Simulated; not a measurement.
**N: a single-point run**

Wanted: a converged single-point run for N, and a check of what comes out. The structure is shown as the input types it.

Computed with an electronic-structure code (density functional or hybrid calculation with the settings of its input, plane waves (as first typed), unless a step's input says otherwise).

### 1 The system as given

Symmetry: P4_2/mnm, No. 136, tetragonal system. Conventional cell: a = 3.961 Å, b = 3.961 Å, c = 5.133 Å, α = 90.00°, β = 90.00°, γ = 90.00°. Around N (site symmetry m2m) lie 1 N at 1.09 Å.

Coordinates:

```cif
data_structure
_symmetry_space_group_name_H-M 'P4_2/mnm'
_symmetry_Int_Tables_number 136
_cell_length_a 3.9610
_cell_length_b 3.9610
_cell_length_c 5.1332
_cell_angle_alpha 90.000
_cell_angle_beta 90.000
_cell_angle_gamma 90.000
_cell_volume 80.54
loop_
_atom_site_label
_atom_site_type_symbol
_atom_site_symmetry_multiplicity
_atom_site_Wyckoff_symbol
_atom_site_fract_x
_atom_site_fract_y
_atom_site_fract_z
_atom_site_occupancy
N1 N 4 f 0.90241 0.90241 0.00000 1
```

### 2 Running it

input.yaml reads:

```yaml
crystal:
  lattice:
    - [3.9609755119, 0.0, 0.0]
    - [0.0, 3.9609755119, 0.0]
    - [0.0, 0.0, 5.1331776349]
  atoms:
    - { symbol: "N", position: [0.9024068522, 0.9024068522, 0.0] }
    - { symbol: "N", position: [0.5975931478, 0.4024068522, 0.5] }
    - { symbol: "N", position: [0.0975931478, 0.0975931478, 0.0] }
    - { symbol: "N", position: [0.4024068522, 0.5975931478, 0.5] }
kpoints:
  mp_grid: { grid: [4, 4, 4] }
hamiltonian:
  xc: pbesol
scf:
  occupations: { method: fixed }
  n_extra_bands: 5
  convergence: { dr2_threshold: 1.0 }
  max_iter: 89
output:
  forces: true
  stress: true
  eigenvalues: true
```

On the command line:

```bash
> dft run input.yaml --threads 4 --pin off --max-ram 4608MiB --backend cpu --events-out ev --progress --plain --runs-dir out
```

Q: Will this input give a usable result? If not, why, and what should change?

The program finished normally, with warnings (force scf threshold loose, stress scf threshold loose). Its log warns: «scf.convergence.dr2_threshold = 1e0 eV is looser than this run's default, which is 1e-7 eV or tighter. The error in the forces grows as the threshold's square root ...»

The threshold asked is loose, but the program put off the close and ended at dr2 = 6.4e-10, so little accuracy was lost here.

Run again and compare: delete scf.convergence.dr2_threshold (the default then holds).

Run times: of two timed runs behind this (inputs of 4 atoms), the shorter took 0.9 s of wall time and the longer 0.99 s, on 4 threads of Arm Neoverse N1. For example: PBEsol single point, 0.9 s. The hosts were shared, so the times are rough. The program was a development build.
